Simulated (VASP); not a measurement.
An input for VASP 6.6.1 (CrAgS2):

run.py

```python
from ase.calculators.vasp import Vasp
from ase.dft.bandgap import bandgap
from ase.io import read

atoms = read('POSCAR')
atoms.set_initial_magnetic_moments([0.0, 0.0, 3.0, -3.0, 0.0, 0.0, 0.0, 0.0])
calc = Vasp(
    directory='calc',
    xc='lda',
    pp='LDA',
    setups='recommended',
    prec='Accurate',
    encut=520,
    ediff=1e-07,
    ismear=-5,
    sigma=0.005,
    lreal=False,
    lasph=True,
    nelm=120,
    algo='Normal',
    isif=2,
    lwave=False,
    lcharg=False,
    ispin=2,
    lorbit=11,
    lmaxmix=4,
    ldautype=2,
    ldauprint=1,
    ivdw=12,
    ldau_luj={'Ag': {'L': 2, 'U': 4, 'J': 0}, 'Cr': {'L': 2, 'U': 7, 'J': 0}},
    kpts=[6, 6, 3],
    gamma=True,
    nbands=49,
)
atoms.calc = calc

print('energy (eV):', atoms.get_potential_energy())
print('free energy (eV):', atoms.get_potential_energy(force_consistent=True))
print('forces (eV/A):')
print(atoms.get_forces())
print('stress (eV/A^3, Voigt):', atoms.get_stress())
print('Fermi level (eV):', calc.get_fermi_level())
print('moment (muB):', atoms.get_magnetic_moment())
print('site moments (muB):', atoms.get_magnetic_moments())
gap, top, bottom = bandgap(calc)
print('band gap (eV):', gap, 'from (spin, k, band)', top, 'to', bottom)
```

The input POSCAR:

```
CrAgS2
1.0
    1.7487000000      1.0096124157      6.8270000000
   -1.7487000000      1.0096124157      6.8270000000
    0.0000000000     -4.0384496630     13.6540000000
Ag Cr S
2 2 4
Direct
    0.8440000000      0.8440000000      0.4220000000
    0.8440000000      0.8440000000      0.9220000000
    0.0000000000      0.0000000000      0.0000000000
    0.0000000000      0.0000000000      0.5000000000
    0.2659000000      0.2659000000      0.1329500000
    0.2659000000      0.2659000000      0.6329500000
    0.7287000000      0.7287000000      0.3643500000
    0.7287000000      0.7287000000      0.8643500000
```

Potentials or basis: VASP PAW LDA potentials, release 64 (Ag, Cr_pv, S).

Launch:

```bash
$ python run.py
```

Task: What does the program do with it?

Result: The run stopped without a result. It printed:

Output:

```text
Traceback (most recent call last):
  ...
ase.calculators.calculator.CalculationFailed: vasp in <dir> returned an error: 1 stderr is in vasp.out
```

OUTCAR:

```text
ENCUT = 520.000000
   EDIFF = 1.00e-07
   PREC = Accurate
   ISIF = 2
   ISMEAR = -5
   ISPIN = 2
   LORBIT = 11
   NELM = 120
   IVDW = 12
   LASPH = .TRUE.
   LREAL = .FALSE.
```

Among its messages:

```text
Unsupported xc functional, please specify VDW_S6, VDW_S8, VDW_A1 and VDW_A2 in the INCAR file. ---->  I REFUSE TO CONTINUE WITH THIS SICK JOB ... BYE!!! <----
```

Run time: the LDA+D3(BJ)+U single point behind this (8 atoms in its input) lasted 2.4 s of wall time on one MPI rank of Intel Xeon Platinum 8488C (Sapphire Rapids). The host was shared with other jobs, which can slow a run.
